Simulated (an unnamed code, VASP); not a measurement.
YN: VASP beside the unnamed code

The input INCAR:

```
SYSTEM = YN
PREC = Accurate
ENCUT = 520
EDIFF = 1E-7
ISMEAR = 0
SIGMA = 0.03
LREAL = .False.
LASPH = .True.
NELM = 100
ALGO = Normal
ISIF = 2
LWAVE = .False.
LCHARG = .False.
GGA = PE
NBANDS = 15
```

File KPOINTS:

```
Automatic mesh
0
Gamma
  12 12 12
  0 0 0
```

POSCAR

```
YN
1.0
    0.0000000000      2.4385000000      2.4385000000
    2.4385000000      0.0000000000      2.4385000000
    2.4385000000      2.4385000000      0.0000000000
Y N
1 1
Direct
    0.0000000000      0.0000000000      0.0000000000
    0.4461759278      0.4461759278      0.5538240722
```

Input for the unnamed code:

```yaml
crystal:
  lattice:
    - [0.0, 2.4385, 2.4385]
    - [2.4385, 0.0, 2.4385]
    - [2.4385, 2.4385, 0.0]
  atoms:
    - { symbol: "Y", position: [0.0, 0.0, 0.0] }
    - { symbol: "N", position: [0.4461759278, 0.4461759278, 0.5538240722] }
basis:
  ecutwfc: 420
kpoints:
  mp_grid: { grid: [12, 12, 12] }
hamiltonian:
  xc: pbe
scf:
  occupations: { method: gaussian, width: 0.03 }
output:
  forces: true
  stress: true
  eigenvalues: true
```

Change from the starting cell: all N atoms moved +0.263 Å, as atom 2 towards its neighbour atom 1 (Y) at 2.438 Å.

Alike in both runs: task single point; functional PBE; k mesh 12 × 12 × 12; occupations gaussian, width 0.03 eV; no spin polarisation.

|  | VASP | unnamed code |
| --- | --- | --- |
| version | VASP 6.6.1 | unnamed code |
| potentials or method | VASP PAW PBE potentials, release 64 (Y_sv, N) | scalar-relativistic, plane waves, PAW |
| plane-wave cutoff (eV) | 520 | 420 |
| valence electrons in the cell | 16 | 16 |

The unnamed code gave:

| Quantity | Value |
| --- | --- |
| gap on the k mesh at the Fermi level (eV) | 0.45 |
| least direct gap on the mesh (eV) | 0.60 |
| pressure (GPa) | 6.3 |
| largest component of the traceless stress (GPa) | 9.41 |
| rms of the force components (eV/Å) | 0.746 |

Problem. Which values does VASP return?

Solution. gap on the k mesh at the Fermi level (eV): 0.44; least direct gap on the mesh (eV): 0.60; pressure (GPa): 6.1; largest component of the traceless stress (GPa): 9.42; rms of the force components (eV/Å): 0.747.

Atom by atom the forces differ by 0.001 eV/Å (rms over components).

Caveats: forces of over 1 eV/Å show positions far from the minimum, so gaps and moduli don't describe the material at rest. A k mesh can miss the band edges.
